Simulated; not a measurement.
The system is CaNi2.

```
Ni Ca
1.0
     0.00000    3.56266    3.56266
     3.56266    0.00000    3.56266
     3.56266    3.56266    0.00000
Ni Ca
4 2
Direct
  0.12500 0.12500 0.62500
  0.12500 0.62500 0.12500
  0.62500 0.12500 0.12500
  0.12500 0.12500 0.12500
  0.75000 0.75000 0.75000
  0.50000 0.50000 0.50000
```

The cell is a database's computed one.

Program: an electronic-structure code. Alike in all runs: task band structure; potentials or basis built-in PAW; spin collinear, ferromagnetic start; cell as given; k mesh 7 × 7 × 7; cutoff (eV) 420; smearing fermi-dirac 0.05 eV.

Task: Order these runs on this cell by their pressure, lowest first.
A. level PBE
B. level RPBE
C. level LDA

Result: C (-7.1 GPa), A (3.0 GPa), B (6.7 GPa).

Caveats: the starting moments weren't kept; the PAW data sets come from PBE, with cores solved anew for the run's functional, which leaves a small shift of forces and pressure (some runs).

Time and hardware: 3 timed runs behind this (inputs of 6 atoms) took 56 to 77 s of wall time each, on 2 threads of Intel Xeon at 2.5 GHz (Skylake/Cascade Lake). The hosts were shared, and the program was a development build.
